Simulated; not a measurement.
**In₂Au**

Level of theory: DFT, PBE with spin–orbit coupling, two-component spinors; plane waves to 420 eV with PAW datasets, Γ-centred 10×10×10 mesh, 0.05 eV Gaussian smearing. The datasets are the program's generated set soft_2.

```cif
data_structure
_symmetry_space_group_name_H-M 'Fm-3m'
_symmetry_Int_Tables_number 225
_cell_length_a 6.6606
_cell_length_b 6.6606
_cell_length_c 6.6606
_cell_angle_alpha 90.000
_cell_angle_beta 90.000
_cell_angle_gamma 90.000
_cell_volume 295.49
loop_
_atom_site_label
_atom_site_type_symbol
_atom_site_symmetry_multiplicity
_atom_site_Wyckoff_symbol
_atom_site_fract_x
_atom_site_fract_y
_atom_site_fract_z
_atom_site_occupancy
In1 In 8 c 0.25000 0.75000 0.75000 1
Au1 Au 4 a 0.00000 0.00000 0.00000 1
```

The chain of runs began from a cell as deposited in COD, expanded in volume.

Problem. Which orbitals carry the states at the Fermi level, and how many states are there?

Solution. Within 0.1 eV of it: In 5p 66 %, In 5s 22 %, Au 5d 8 % (shares among the projected shells). The density of states at the Fermi level is about 1.1 states/eV per cell, averaged over 0.3 eV.

Density of states (tetrahedra, averaged over 0.5 eV; states/eV per cell of 3 atoms; energy in eV from the Fermi level; projections on Löwdin-orthogonalised atomic orbitals, summed over sites):

| E | total | Au 5d | In 5p | In 5s | Au 6s | In 4d |
| --- | --- | --- | --- | --- | --- | --- |
| -6.60 | 0.9 | 0.4 | 0.1 | 0.3 | 0.1 | 0.0 |
| -6.10 | 4.3 | 2.9 | 0.5 | 1.0 | 0.0 | 0.0 |
| -5.60 | 3.7 | 3.1 | 0.4 | 0.2 | 0.0 | 0.0 |
| -5.10 | 3.7 | 2.6 | 0.5 | 0.3 | 0.1 | 0.0 |
| -4.60 | 4.1 | 3.4 | 0.5 | 0.2 | 0.0 | 0.0 |
| -4.10 | 4.9 | 4.2 | 0.4 | 0.1 | 0.2 | 0.0 |
| -3.60 | 1.6 | 0.9 | 0.4 | 0.2 | 0.2 | 0.0 |
| -3.10 | 1.1 | 0.4 | 0.4 | 0.2 | 0.1 | 0.0 |
| -2.60 | 1.1 | 0.3 | 0.4 | 0.2 | 0.1 | 0.0 |
| -2.10 | 0.9 | 0.2 | 0.4 | 0.2 | 0.1 | 0.0 |
| -1.60 | 1.3 | 0.2 | 0.8 | 0.2 | 0.1 | 0.0 |
| -1.10 | 1.3 | 0.1 | 0.8 | 0.2 | 0.0 | 0.0 |
| -0.60 | 1.2 | 0.1 | 0.7 | 0.2 | 0.0 | 0.0 |
| -0.10 | 1.1 | 0.1 | 0.7 | 0.2 | 0.0 | 0.0 |
| 0.40 | 1.0 | 0.1 | 0.6 | 0.2 | 0.0 | 0.0 |
| 0.90 | 1.0 | 0.1 | 0.6 | 0.2 | 0.0 | 0.0 |
| 1.40 | 1.0 | 0.1 | 0.6 | 0.3 | 0.0 | 0.0 |
| 1.90 | 1.5 | 0.1 | 0.8 | 0.4 | 0.1 | 0.0 |
| 2.40 | 1.2 | 0.1 | 0.6 | 0.3 | 0.1 | 0.0 |
| 2.90 | 1.1 | 0.0 | 0.6 | 0.2 | 0.2 | 0.0 |
| 3.40 | 1.6 | 0.1 | 0.9 | 0.2 | 0.2 | 0.0 |
| 3.90 | 1.9 | 0.1 | 1.2 | 0.2 | 0.3 | 0.0 |

The calculation's cell holds 45 valence electrons, an odd number. Without magnetic order each Kramers pair of bands takes two, so one stays part-filled and the crystal must be a metal. The relaxed cell is 7 % larger in volume than the cell of this structure in the Crystallography Open Database (22.91 Å³/atom, 1963).

The run behind this (3 atoms in its input, 3 SCF iterations) needed 91 s on 4 threads of Arm Neoverse V2, with a peak memory of 1.2 GiB. Command: `dft run input.yaml --threads 4 --pin off --max-ram 7168MiB --backend cpu --events-out ev --progress --plain --runs-dir out`. The host was shared, so the time is rough. The program was a development build.
